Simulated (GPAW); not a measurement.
# Ti3Sn (Fm-3m) in GPAW: further runs

Aim: see how the results for Ti3Sn move with the level of theory and the settings. Levels: PBEsol, LDA. Tasks: band structure, equation of state.

Everything below comes from runs of GPAW 26.7.0. Logs are shortened: lines on timing, memory, paths and dates and some standing lists are left out, and cuts for length are marked. The log counts tension as positive stress, the text compression.

**1. The crystal as given**

The structure is cubic, space group Fm-3m (No. 225). The conventional cell has a = 6.610 Å, b = 6.610 Å, c = 6.610 Å, α = 90.00°, β = 90.00°, γ = 90.00°. Sn (site symmetry m-3m) has 8 Ti at 2.86 Å as nearest neighbours. Around Ti (site symmetry m-3m) lie 8 Ti at 2.86 Å. Around Ti (site symmetry -43m) lie 4 Sn at 2.86 Å and 4 Ti at 2.86 Å.

Measurements of this composition are mostly on another form, of space group No. 194.

**2. Band structure, PBEsol**

run.py reads:

```python
from ase import Atoms
from ase.dft.bandgap import bandgap
from ase.io import write
from ase.units import GPa
from gpaw import GPAW, PW, setup_paths

setup_paths.insert(0, '.')

atoms = Atoms(['Sn', 'Ti', 'Ti', 'Ti'],
              cell=[[0.0, 3.3052, 3.3052],
                    [3.3052, 0.0, 3.3052],
                    [3.3052, 3.3052, 0.0]],
              scaled_positions=[[0.5, 0.5, 0.5],
                                [0.0, 0.0, 0.0],
                                [0.25, 0.25, 0.25],
                                [0.75, 0.75, 0.75]],
              pbc=True)

calc = GPAW(mode=PW(600),
            xc='PBEsol',
            kpts={'size': (7, 7, 7), 'gamma': True},
            occupations={'name': 'fermi-dirac', 'width': 0.05},
            nbands=44,
            convergence={'density': 1e-05, 'energy': 1e-05},
            maxiter=150,
            txt='gpaw.txt')
atoms.calc = calc
energy = atoms.get_potential_energy()
forces = atoms.get_forces()
stress = atoms.get_stress()
calc.write('gs.gpw')
write('result.traj', atoms)
print(f'Energy: {energy:.6f} eV')
print('Forces (eV/A):')
print(forces.round(4))
print('Stress (GPa):', (stress / GPa).round(3))
print('Fermi level:', round(calc.get_fermi_level(), 4), 'eV')
print(f'Gap: {bandgap(calc)[0]:.4f} eV, direct: {bandgap(calc, direct=True)[0]:.4f} eV')

path = atoms.cell.bandpath('GXWKGLUWLK,UX', npoints=80, eps=1e-4)
bs_calc = calc.fixed_density(kpts=path, symmetry='off', nbands=63,
                             convergence={'bands': 'CBM+6.0', 'eigenstates': 1e-6}, txt='bands.txt')
bs = bs_calc.band_structure()
bs.write('bs.json')
print(f'Gap on the path: {bandgap(bs_calc)[0]:.4f} eV')
```

Potentials or basis: PAW data sets generated in the run's folder for this functional, pw.

Launch:

```
$ gpaw-setup -f PBEsol Sn Ti
$ OMP_NUM_THREADS=1 python run.py
```

gpaw.txt:

```text
__  _  _
 | _ |_)|_||  |
 |__||  | ||/\| - 26.7.0

Input parameters:
  mode=PW(ecut=600.0),
  convergence={'density': 1e-05, 'energy': 1e-05},
  kpts=MonkhorstPack(size=(7, 7, 7), gamma=True),
  maxiter=150,
  nbands=44,
  occupations=Occupations(name='fermi-dirac', width=0.05),
  xc=XC(name='PBEsol')

Diagonalizing LCAO Hamiltonian
Converting LCAO to pw mode

                       Ti

                  Sn

            Ti

       Ti

Atoms  # Å, Bohr magnetons
|   | symbol |        x |        y |        z |    initial magnetic moments |
|---|--------|----------|----------|----------|-----------------------------|
| 0 |     Sn | 3.305200 | 3.305200 | 3.305200 | ( 0.0000,  0.0000,  0.0000) |
| 1 |     Ti | 0.000000 | 0.000000 | 0.000000 | ( 0.0000,  0.0000,  0.0000) |
| 2 |     Ti | 1.652600 | 1.652600 | 1.652600 | ( 0.0000,  0.0000,  0.0000) |
| 3 |     Ti | 4.957800 | 4.957800 | 4.957800 | ( 0.0000,  0.0000,  0.0000) |

Unit cell  # Å
| periodic |        x |        y |        z |  lengths |    angles |
|----------|----------|----------|----------|----------|-----------|
|      yes | 0.000000 | 3.305200 | 3.305200 | 4.674259 | 60.000000 |
|      yes | 3.305200 | 0.000000 | 3.305200 | 4.674259 | 60.000000 |
|      yes | 3.305200 | 3.305200 | 0.000000 | 4.674259 | 60.000000 |

Number of symmetries: 48
Symmetry operations  # r_c * U_cc + t_c -> r_c
|    | kind |            matrix            |
|----|------|------------------------------|
|  0 |  σ   |  1, 0, 0,  1, 0,-1,  1,-1, 0 |
|  1 |  C2  |  1, 0, 0,  1,-1, 0,  1, 0,-1 |
|  2 |  E   |  1, 0, 0,  0, 1, 0,  0, 0, 1 |
|  3 |  σ   |  1, 0, 0,  0, 0, 1,  0, 1, 0 |
|  4 |  C4  |  1, 0,-1,  1, 0, 0,  1,-1, 0 |
|  5 |  S6  |  1, 0,-1,  1,-1, 0,  1, 0, 0 |
|  6 |  σ   |  1, 0,-1,  0, 1,-1,  0, 0,-1 |
|  7 |  C3  |  1, 0,-1,  0, 0,-1,  0, 1,-1 |
|  8 |  S6  |  1,-1, 0,  1, 0, 0,  1, 0,-1 |
|  9 |  C4  |  1,-1, 0,  1, 0,-1,  1, 0, 0 |
| 10 |  C3  |  1,-1, 0,  0,-1, 1,  0,-1, 0 |
| 11 |  σ   |  1,-1, 0,  0,-1, 0,  0,-1, 1 |
| 12 |  σ   |  0, 1, 0,  1, 0, 0,  0, 0, 1 |
| 13 |  C4  |  0, 1, 0,  0, 1,-1, -1, 1, 0 |
| 14 |  C3  |  0, 1, 0,  0, 0, 1,  1, 0, 0 |
| 15 |  S6  |  0, 1, 0, -1, 1, 0,  0, 1,-1 |
| 16 |  C2  |  0, 1,-1,  1, 0,-1,  0, 0,-1 |
| 17 |  σ   |  0, 1,-1,  0, 1, 0, -1, 1, 0 |
| 18 |  S4  |  0, 1,-1,  0, 0,-1,  1, 0,-1 |
| 19 |  C4  |  0, 1,-1, -1, 1, 0,  0, 1, 0 |
| 20 |  C3  |  0, 0, 1,  1, 0, 0,  0, 1, 0 |
| 21 |  σ   |  0, 0, 1,  0, 1, 0,  1, 0, 0 |
| 22 |  S6  |  0, 0, 1,  0,-1, 1, -1, 0, 1 |
| 23 |  C4  |  0, 0, 1, -1, 0, 1,  0,-1, 1 |
| 24 |  S4  |  0, 0,-1,  1, 0,-1,  0, 1,-1 |
| 25 |  C3  |  0, 0,-1,  0, 1,-1,  1, 0,-1 |
| 26 |  C2  |  0, 0,-1,  0,-1, 0, -1, 0, 0 |
| 27 |  S6  |  0, 0,-1, -1, 0, 0,  0,-1, 0 |
| 28 |  S4  |  0,-1, 1,  1,-1, 0,  0,-1, 0 |
| 29 |  C4  |  0,-1, 1,  0, 0, 1, -1, 0, 1 |
| 30 |  C2  |  0,-1, 1,  0,-1, 0,  1,-1, 0 |
| 31 |  σ   |  0,-1, 1, -1, 0, 1,  0, 0, 1 |
| 32 |  C3  |  0,-1, 0,  1,-1, 0,  0,-1, 1 |
| 33 |  S6  |  0,-1, 0,  0, 0,-1, -1, 0, 0 |
| 34 |  S4  |  0,-1, 0,  0,-1, 1,  1,-1, 0 |
| 35 |  C2  |  0,-1, 0, -1, 0, 0,  0, 0,-1 |
| 36 |  C2  | -1, 1, 0,  0, 1, 0,  0, 1,-1 |
| 37 |  S6  | -1, 1, 0,  0, 1,-1,  0, 1, 0 |
| 38 |  S4  | -1, 1, 0, -1, 0, 1, -1, 0, 0 |
| 39 |  C3  | -1, 1, 0, -1, 0, 0, -1, 0, 1 |
| 40 |  S6  | -1, 0, 1,  0, 0, 1,  0,-1, 1 |
| 41 |  C2  | -1, 0, 1,  0,-1, 1,  0, 0, 1 |
| 42 |  C3  | -1, 0, 1, -1, 1, 0, -1, 0, 0 |
| 43 |  S4  | -1, 0, 1, -1, 0, 0, -1, 1, 0 |
| 44 |  C2  | -1, 0, 0,  0, 0,-1,  0,-1, 0 |
| 45 |  i   | -1, 0, 0,  0,-1, 0,  0, 0,-1 |
| 46 |  σ   | -1, 0, 0, -1, 1, 0, -1, 0, 1 |
| 47 |  C2  | -1, 0, 0, -1, 0, 1, -1, 1, 0 |

BZ-sampling:
  Number of BZ points: 343
  Number of IBZ points: 20

  Monkhorst-Pack size: [7, 7, 7]
  Monkhorst-Pack shift: [0, 0, 0]

K-points  # in reciprocal-cell coordinates
|     |                                coordinates |     weight |
|-----|--------------------------------------------|------------|
|   0 | (  0.00000000,   0.00000000,   0.00000000) | 0.00291545 |
|   1 | (  0.14285714,   0.14285714,   0.00000000) | 0.01749271 |
|   2 | (  0.14285714,   0.14285714,   0.14285714) | 0.02332362 |
|   3 | (  0.28571429,   0.14285714,   0.14285714) | 0.03498542 |
|   4 | (  0.28571429,   0.28571429,   0.00000000) | 0.01749271 |
|   5 | (  0.28571429,   0.28571429,   0.14285714) | 0.06997085 |
|   6 | (  0.28571429,   0.28571429,   0.28571429) | 0.02332362 |
|   7 | (  0.42857143,  -0.28571429,  -0.28571429) | 0.03498542 |
|   8 | (  0.42857143,   0.28571429,  -0.42857143) | 0.13994169 |
|   9 | (  0.42857143,   0.28571429,  -0.28571429) | 0.06997085 |
| ... |                                            |            |
|  19 | (  0.42857143,   0.42857143,   0.42857143) | 0.02332362 |

Plane wave coefficients: 2430
Cutoff: 600.0 eV

Spin-components: 1 (collinear spins)
Bands:           44
Projectors:      24
Spin-degeneracy: 2
Datatype:        complex128

Parallelization:
  kpt:    1
  domain: 1
  band:   1

Density:
  Valence electrons: 50.0
  Components: 1
  Grid points: [27 27 27]
  Charge: 0.0  # |e|

Potential:
  Grid points: [27 27 27]

species:
  Sn:
    name:    Tin
    Z:       50.0
    valence: 14
    core:    36
    charge:  0.0  # [|e|]
    compensation charges:
      type: gauss
      rc: 0.38  # [Å]
      lmax: 2
    cutoffs:
      filter: 2.23  # [Å]
      core: 2.35  # [Å]
    projectors
    | kind |    occ | energy [eV] | rcut [Å] |
    |------|--------|-------------|----------|
    |   5s |  2.000 |     -10.584 |    1.201 |
    |   5p |  2.000 |      -3.711 |    1.270 |
    |   4d | 10.000 |     -25.798 |    1.185 |
    |    s |        |      16.628 |    1.201 |
    |    p |        |      23.501 |    1.270 |
    |    d |        |       1.413 |    1.185 |

    Using partial waves for Sn as LCAO basis

  Ti:
    name:    Titanium
    Z:       22.0
    valence: 12
    core:    10
    charge:  0.0  # [|e|]
    compensation charges:
      type: gauss
      rc: 0.38  # [Å]
      lmax: 2
    cutoffs:
      filter: 2.23  # [Å]
      core: 1.02  # [Å]
    projectors
    | kind |    occ | energy [eV] | rcut [Å] |
    |------|--------|-------------|----------|
    |   3s |  2.000 |     -62.441 |    1.270 |
    |   4s |  2.000 |      -4.477 |    1.270 |
    |   3p |  6.000 |     -38.776 |    1.058 |
    |   4p |  0.000 |      -1.449 |    1.058 |
    |   3d |  2.000 |      -4.275 |    1.058 |
    |    d |        |      22.937 |    1.058 |

    Using partial waves for Ti as LCAO basis

Reference energy: -237529.146289  # eV

eigensolver:
  PPCG
  Converge bands: occupied
  niter=2

density mixing:
  MSR1-Mixer
  Pratt-step length: 0.05
  Maximum mixing coefficient: 0.75
  Old densities: 10
  SVD Regularization: 0.005
  Good broyden scale: 1.0
  Trust region scale: 1.0
  Backstep threshold: 4.0
  History deletion threshold: 6.0
  Fourier metric: weight=20.0, sigma=0.015

occupation numbers:
  Fermi-Dirac:
    width: 0.0500  # eV

poisson solver:
  ecut: 4800.0  # eV

xc functional:
  name: PBEsol with 2 nearest neighbor stencil

convergence criteria:
- Maximum integral of absolute [dens]ity change: 1e-05 electrons / valence electron
- Maximum [total energy] change in last 3 cyles: 1e-05 eV / valence electron
- Maximum integral of absolute [eigenst]ate change: 4e-08 eV^2 / valence electron
maximum number of iterations: 150

SCF iterations
|iter     | |      energy | eigst |  dens |
|---------|-|-------------|-------|-------|
|iter:   1| |  -27.322973 | +0.16 |       |
|iter:   2| |  -27.241264 | -2.21 | -1.37 |
|iter:   3| |  -27.016162 | -1.58 | -1.40 |
|iter:   4| |  -26.910109 | -1.77 | -1.51 |
|iter:   5| |  -26.826339 | -2.06 | -1.83 |
|iter:   6| |  -26.828860 | -3.14 | -2.08 |
|iter:   7| |  -26.831659 | -3.43 | -2.48 |
|iter:   8| |  -26.831663 | -5.02 | -3.43 |
|iter:   9| |  -26.831673c| -5.94 | -3.98 |
|iter:  10| |  -26.831673c| -6.73 | -4.61 |
|iter:  11| |  -26.831674c| -7.69c| -5.12c|

Converged in 11 steps
Energy contributions relative to reference atoms: (reference = -237529.146289)

Energy contributions:
  Kinetic:          14.963904
  Coulomb:         -12.383664
  Zero:             -0.081025
  External:          0.000000
  Xc:              -29.292531
  Entropy:          -0.076716
  Spinorbit:         0.000000
  ----------------------------
  Free energy:     -26.870032
  Extrapolated:    -26.831674

dipole moment: (-21.041111, -21.041111, -21.041111)  # |e|*Ang

Fermi level: 8.921
Eigenvalues  # (at kpt = [0.000, 0.000, 0.000])
| band index |      eig [eV] | occ [0-2] |
|------------|---------------|-----------|
|          0 |       -47.556 |     2.000 |
|        ... |               |           |
|         18 |         6.499 |     2.000 |
|         19 |         6.499 |     2.000 |
|         20 |         6.499 |     2.000 |
|         21 |         7.391 |     2.000 |
|         22 |         7.391 |     2.000 |
|         23 |         8.871 |     1.466 |
[... 8 lines left out ...]
|         32 |        11.667 |     0.000 |
|         33 |        11.667 |     0.000 |
|        ... |               |           |
|         43 |        17.249 |     0.000 |

No gap
No difference between direct/indirect transitions

Forces  # eV/Ang
|        x |        y |        z |
|----------|----------|----------|
|  0.00000 |  0.00000 |  0.00000 |  # Sn   0
|  0.00000 |  0.00000 | -0.00000 |  # Ti   1
| -0.00000 |  0.00000 | -0.00000 |  # Ti   2
|  0.00000 | -0.00000 | -0.00000 |  # Ti   3

Stress tensor  # eV/Ang^3
|        x |         y |         z |
|----------|-----------|-----------|
| 0.035199 |  0.000000 |  0.000000 |
| 0.000000 |  0.035199 | -0.000000 |
| 0.000000 | -0.000000 |  0.035199 |

# Writing to gs.gpw (mode='')
```

It took 2.5 min on 1 thread of Arm Neoverse V2, shared host; peak memory 0.5 GiB.

Results:

| Item | Value |
| --- | --- |
| Free energy | -26.8700 eV |
| Pressure | -5.6 GPa |
| Band gap along the path | none (metal or under the smearing width) |

Levels at the corners of the path, in eV from the Fermi level:
| point | band 22 | band 23 | band 24 | band 25 | band 26 | band 27 | band 28 | band 29 |
| --- | --- | --- | --- | --- | --- | --- | --- | --- |
| Γ | -1.53 | -1.53 | -0.05 | -0.05 | -0.05 | 1.94 | 2.09 | 2.09 |
| X | -1.83 | -1.83 | -0.32 | -0.11 | -0.11 | 0.86 | 0.86 | 1.14 |
| W | -1.40 | -0.53 | -0.53 | 0.01 | 0.51 | 0.51 | 0.57 | 1.51 |
| K | -1.74 | -0.52 | -0.51 | 0.06 | 0.35 | 0.43 | 0.72 | 1.37 |
| Γ | -1.53 | -1.53 | -0.05 | -0.05 | -0.05 | 1.94 | 2.09 | 2.09 |
| L | -0.55 | -0.43 | -0.43 | -0.16 | -0.16 | 0.54 | 0.91 | 0.91 |
| U | -1.74 | -0.52 | -0.51 | 0.06 | 0.35 | 0.43 | 0.72 | 1.37 |
| W | -1.40 | -0.53 | -0.53 | 0.01 | 0.51 | 0.51 | 0.57 | 1.51 |
| L | -0.55 | -0.43 | -0.43 | -0.16 | -0.16 | 0.54 | 0.91 | 0.91 |
| K | -1.74 | -0.52 | -0.51 | 0.06 | 0.35 | 0.43 | 0.72 | 1.37 |
| U | -1.74 | -0.52 | -0.51 | 0.06 | 0.35 | 0.43 | 0.72 | 1.37 |
| X | -1.83 | -1.83 | -0.32 | -0.11 | -0.11 | 0.86 | 0.86 | 1.14 |

Caveat: spin-orbit coupling is left out, which moves the levels of the heavy elements.

**3. Band structure, LDA**

run.py, as its differences from that of step 2:

```diff
@@ -4,5 +4,3 @@
 from ase.units import GPa
-from gpaw import GPAW, PW, setup_paths
-
-setup_paths.insert(0, '.')
+from gpaw import GPAW, PW
 
@@ -19,3 +17,3 @@
 calc = GPAW(mode=PW(600),
-            xc='PBEsol',
+            xc='LDA',
             kpts={'size': (7, 7, 7), 'gamma': True},
```

Potentials or basis: the program's PAW data sets (release 1.2.1) made for this functional, pw.

Launch:

```
$ OMP_NUM_THREADS=1 python run.py
```

Wall time 2.4 min (1 thread of Arm Neoverse V2, shared host); peak memory 0.5 GiB.

It converged, with:

```yaml
Free_energy: -27.9612 eV
Pressure: -9.5 GPa
Band_gap_along_the_path: none (metal or under the smearing width)
```

Levels at the corners of the path, in eV from the Fermi level:
| point | band 22 | band 23 | band 24 | band 25 | band 26 | band 27 | band 28 | band 29 |
| --- | --- | --- | --- | --- | --- | --- | --- | --- |
| Γ | -1.52 | -1.52 | -0.04 | -0.04 | -0.04 | 1.86 | 2.08 | 2.08 |
| X | -1.78 | -1.78 | -0.32 | -0.13 | -0.13 | 0.86 | 0.86 | 1.11 |
| W | -1.40 | -0.52 | -0.52 | -0.01 | 0.49 | 0.49 | 0.58 | 1.48 |
| K | -1.72 | -0.51 | -0.51 | 0.05 | 0.34 | 0.44 | 0.71 | 1.35 |
| Γ | -1.52 | -1.52 | -0.04 | -0.04 | -0.04 | 1.86 | 2.08 | 2.08 |
| L | -0.56 | -0.43 | -0.43 | -0.14 | -0.14 | 0.55 | 0.90 | 0.90 |
| U | -1.72 | -0.51 | -0.51 | 0.05 | 0.34 | 0.44 | 0.71 | 1.35 |
| W | -1.40 | -0.52 | -0.52 | -0.01 | 0.49 | 0.49 | 0.58 | 1.48 |
| L | -0.56 | -0.43 | -0.43 | -0.14 | -0.14 | 0.55 | 0.90 | 0.90 |
| K | -1.72 | -0.51 | -0.51 | 0.05 | 0.34 | 0.44 | 0.71 | 1.35 |
| U | -1.72 | -0.51 | -0.51 | 0.05 | 0.34 | 0.44 | 0.71 | 1.35 |
| X | -1.78 | -1.78 | -0.32 | -0.13 | -0.13 | 0.86 | 0.86 | 1.11 |

Caveat: spin-orbit coupling is left out, which moves the levels of the heavy elements.

**4. Equation of state, LDA**

run.py reads:

```python
from ase import Atoms
from ase.eos import EquationOfState
from ase.io import Trajectory
from ase.units import GPa
from gpaw import GPAW, PW

atoms = Atoms(['Sn', 'Ti', 'Ti', 'Ti'],
              cell=[[0.0, 3.3052, 3.3052],
                    [3.3052, 0.0, 3.3052],
                    [3.3052, 3.3052, 0.0]],
              scaled_positions=[[0.5, 0.5, 0.5],
                                [0.0, 0.0, 0.0],
                                [0.25, 0.25, 0.25],
                                [0.75, 0.75, 0.75]],
              pbc=True)

traj = Trajectory('eos.traj', 'w')
volumes, energies = [], []
for x in [0.94, 0.96, 0.98, 1.0, 1.02, 1.04, 1.06]:
    a = atoms.copy()
    a.set_cell(atoms.cell * x**(1 / 3), scale_atoms=True)
    calc = GPAW(mode=PW(600),
                xc='LDA',
                kpts={'size': (7, 7, 7), 'gamma': True},
                occupations={'name': 'fermi-dirac', 'width': 0.05},
                nbands=44,
                convergence={'density': 1e-05, 'energy': 1e-05},
                maxiter=150,
                txt=f'eos-{x:.2f}.txt')
    a.calc = calc
    energies.append(a.get_potential_energy(force_consistent=True))
    volumes.append(a.get_volume())
    p = -a.get_stress()[:3].mean() / GPa
    calc.write(f'eos-{x:.2f}.gpw')
    traj.write(a)
    print(f'{x:.2f} {volumes[-1]:10.4f} A^3 {energies[-1]:14.6f} eV {p:9.3f} GPa', flush=True)

v0, e0, B = EquationOfState(volumes, energies, eos='birchmurnaghan').fit()
print(f'V0 = {v0:.4f} A^3, E0 = {e0:.6f} eV, B0 = {B / GPa:.2f} GPa')
```

Launch:

```
$ OMP_NUM_THREADS=1 python run.py
```

Wall time 5 min (1 thread of Arm Neoverse V2, shared host); peak memory 0.31 GiB.

Results (log left out):

```
Equilibrium volume : 16.72 Å³/atom (rough: see the caveat)
Bulk modulus       : 135 GPa (rough)
```

Energy against volume, from the lowest point:
```csv
volume (Å³/atom),energy (meV/atom)
16.970,0.00
17.331,7.37
17.693,20.14
18.054,37.72
18.415,59.71
18.776,85.52
19.137,114.77
```

Caveat: the minimum lies near or beyond the end of the volumes run.

**5. Overview**

```csv
task,level,potentials or basis,band path,band points,pressure (GPa)
band structure,PBEsol,"PAW data sets generated in the run's folder for this functional, pw","GXWKGLUWLK,UX",80,-5.6
band structure,LDA,"the program's PAW data sets (release 1.2.1) made for this functional, pw","GXWKGLUWLK,UX",80,-9.5
equation of state,LDA,"the program's PAW data sets (release 1.2.1) made for this functional, pw",-,-,-
```

Alike in all rows: no spin polarisation; cell as given; k mesh 7 × 7 × 7; cutoff (eV) 600; smearing fermi-dirac 0.05 eV.

Caveats: spin-orbit coupling is left out, which moves the levels of the heavy elements (some runs); the minimum lies near or beyond the end of the volumes run (some runs).

Absolute energies hang on the potentials; compare differences alone.
